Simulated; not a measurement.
**Ba2H3I: the band gap up the ladder of functionals**

The task here is to estimate one member of a computed series from the others.

The runs shown are made with an electronic-structure code. PAW datasets, plane waves. (Simulation; spin polarisation is off.)

## Starting point

The cell was relaxed beforehand with r2SCAN.

It is trigonal, P-3m1 (No. 164); conventional cell a = 4.510 Å, c = 8.100 Å, 23.78 Å³ an atom. Ba has 7 H at 2.62–3.00 Å and 3 I at 3.65 Å; H has 4 Ba at 2.62–2.65 Å and 3 H at 2.85 Å and 3 I at 3.89 Å; H has 6 H at 2.85 Å and 6 Ba at 3.00 Å and 2 I at 4.05 Å; I has 6 Ba at 3.65 Å and 8 H at 3.89–4.05 Å.

Coordinates:

```
CELL_PARAMETERS angstrom
4.50996 0.00000 0.00000
-2.25498 3.90574 0.00000
0.00000 0.00000 8.09994
ATOMIC_POSITIONS crystal
Ba 0.66667 0.33333 0.68402
Ba 0.33333 0.66667 0.31598
H 0.66667 0.33333 0.35646
H 0.33333 0.66667 0.64354
H 0.00000 0.00000 0.50000
I 0.00000 0.00000 0.00000
```

The first run:

input.yaml reads:

```yaml
crystal:
  lattice:
    - [4.5099555884, 0.0, 0.0]
    - [-2.2549777942, 3.9057361095, 0.0]
    - [0.0, 0.0, 8.099937519]
  atoms:
    - { symbol: Ba, position: [0.6666666667, 0.3333333333, 0.6840154662] }
    - { symbol: Ba, position: [0.3333333333, 0.6666666667, 0.3159845338] }
    - { symbol: H, position: [0.6666666667, 0.3333333333, 0.3564635522] }
    - { symbol: H, position: [0.3333333333, 0.6666666667, 0.6435364478] }
    - { symbol: H, position: [0.0, 0.0, 0.5] }
    - { symbol: I, position: [0.0, 0.0, 0.0] }
kpoints:
  mp_grid: { grid: [6, 6, 4] }
  band_path:
    path:
      - [[0.0, 0.0, 0.0], [0.5, 6.746651125025e-17, -1.111533995522e-18], [0.3333333333333, 0.3333333333333, -7.410226636814e-19], [0.0, 0.0, 0.0], [1.028439115123e-35, -8.29419957867e-36, 0.5], [0.5, 6.755249796272e-17, 0.5], [0.3333333333333, 0.3333333333333, 0.5], [1.028439115123e-35, -8.29419957867e-36, 0.5]]
      - [[0.5, 6.755249796272e-17, 0.5], [0.5, 6.746651125025e-17, -1.111533995522e-18]]
      - [[0.3333333333333, 0.3333333333333, 0.5], [0.3333333333333, 0.3333333333333, -7.410226636814e-19]]
    npoints: 10
hamiltonian:
  xc: pbe
scf:
  occupations: { method: fermi_dirac, width: 0.02 }
  n_extra_bands: 5
output:
  forces: true
  stress: true
  eigenvalues: true
```

Started as:

```console
$ dft run input.yaml --threads 4 --pin off --max-ram 5529MiB --backend cpu --events-out ev --progress --plain --runs-dir out
```

Among the steps run: Band structure with PBE; r2SCAN; Single point with HSE06; Single point with PBE+SOC; PBE0 at the same geometry; LDA; Single point with DDH-PBE0; LC-ωPBE at the same geometry.

One table of the session follows, with a row left open; its other results are not shown here.

| level | gap (eV) |
| --- | --- |
| PBE | 2.33 |
| r2SCAN | 2.75 |
| HSE06 | 3.15 |
| PBE+SOC | 2.33 |
| PBE0 | ? |
| LDA | 2.04 |
| DDH-PBE0 | 3.65 |
| LC-ωPBE | 7.77 |

Q: Estimate the row for PBE0 from the others.

As computed: gap (eV): 3.82. In the column «gap (eV)» it lies between DDH-PBE0 (3.65) and LC-ωPBE (7.77).

Meshes: PBE 6×6×4, r2SCAN 6×6×4, HSE06 6×6×2, PBE+SOC 6×6×4, PBE0 6×6×2, LDA 6×6×4, DDH-PBE0 6×6×2, LC-ωPBE 6×6×2.

Against HSE06, PBE is short by 0.82 eV, at 74 % of it, and r2SCAN 87 %. PBE0 lies 0.67 eV above HSE06, which differs from it by screening the long-range exchange.

To keep in mind: Warnings in the runs' records: stress exchange threshold loose, stress scf threshold loose.

Run times: 8 timed runs behind this (inputs of 6 atoms) took 2.2 s to 2.3 min of wall time each (median 36 s), on 4 threads of Arm Neoverse V1. Of these: LDA single point, 2.2 s; PBE band structure, 3.9 s; r2SCAN single point, 4.7 s; LC-wPBE single point, 48 s; HSE06 single point, 84 s; PBE0 single point, 86 s. The times give a sense of scale, and aren't a controlled comparison. The hosts were shared, and the program was a development build.
